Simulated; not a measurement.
AlV (Cmmm); total moment held at 0.2 μB.

```yaml
crystal:
  lattice:
    - [1.76817, -1.95612, 0.00000]
    - [1.76817, 1.95612, 0.00000]
    - [0.00000, 0.00000, 4.05441]
  atoms:
    - { symbol: Al, position: [0.00000, 0.00000, 0.00000] }
    - { symbol: V, position: [0.50000, 0.50000, 0.50000] }
```

Geometry: a structure from the Materials Project; nothing is relaxed.

Settings: PBE, 15×15×10 k mesh, Fermi–Dirac smearing of 0.1 eV. PAW means the program on its default frozen-core files. Site moments are integrated in spheres about the atoms. Start moments (μB): V2 0.2.

Iteration by iteration:

```tsv
iteration	Harris–Foulkes energy less the last (meV)	density residual (eV)	M (μB)	∫|m| (μB)
1	-260.493	7.1e-01	0.2000	0.2005
2	-137.564	3.7e-01	0.2000	0.2009
3	-70.712	3.9e-01	0.2000	0.2014
4	-1.232	6.1e-03	0.2000	0.2023
5	0.067	3.1e-05	0.2000	0.2029
6	-0.008	8.0e-05	0.2000	0.2031
7	0.000	4.9e-07	0.2000	0.2032
8	0.000	8.6e-08	0.2000	0.2033
9	0.000	2.6e-08	0.2000	0.2033
10	0.000	5.4e-10	0.2000	0.2033
```

Site moments (μB): Al1 0.00, V2 0.16. Cell moment 0.20 μB.

The runs typed with the search for lower states off end where their start leads. The magnetic state is the one that this cell and start allow. It needn't be the compound's measured order, which may need a larger cell or be absent.

Timing: the run behind this (2 atoms in its input) took 7.7 s (wall time) on one thread of AMD EPYC 9R45 (Zen 5), with a peak memory of 0.54 GiB. Command: `dft run input.yaml --threads 1 --pin off --max-ram 3072MiB --backend cpu --events-out ev --progress --plain --runs-dir out`. The host was shared, so the time is rough. The program was a development build.
